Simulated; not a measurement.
Runs of the program on NbH. It takes space group I4/mmm (No. 139, tetragonal). Conventional cell: a = 3.214 Å, b = 3.214 Å, c = 3.969 Å, α = 90.00°, β = 90.00°, γ = 90.00°. Nb (site symmetry 4/mmm) is surrounded by 6 H at 1.98 to 2.27 Å. Around H (site symmetry 4/mmm) lie 6 Nb at 1.98 to 2.27 Å. The cell comes from a database or a generator and needn't be the stable form of this composition.

```csv
share of exact exchange,gap on the mesh (eV),pressure (GPa)
0.1,none,(a)
0.5,none,-10.5
0.15,none,(b)
0.2,none,-5.7
0.25,none,-6.6
0.4,none,-9.1
0.3,none,-7.5
0.05,none,-2.9
```

Alike in all rows: task single point; level HSE06 form with a typed share of exact exchange; potentials or basis built-in PAW; no spin polarisation; cell as given; k mesh 6 × 6 × 6; cutoff (eV) 420; smearing fermi-dirac 0.05 eV; the mesh is coarse, so values aren't converged.

**Question.** Estimate the missing entries.

**Answer.** (a) -3.8; (b) -4.8.

Caveats: all runs use coarse meshes; the PAW data sets come from PBE, with cores solved anew for the run's functional, which leaves a small shift of forces and pressure; the thresholds are loose for stress.

A k mesh can miss the band edges, and the runs leave out spin-orbit coupling on Nb.

A gap of «none» marks a metal or a gap under the smearing width.

Run times: 8 timed runs behind this (inputs of 2 atoms) needed 8.2 to 12 s of wall time each (median 9.1 s), on 2 threads of AMD EPYC 7R13 (Zen 3). Launch command: `dft run input.yaml --threads 2 --pin off --max-ram 5632MiB --backend cpu --events-out ev --progress --plain --runs-dir out`. The hosts were shared, so the times are rough. The program was a development build.
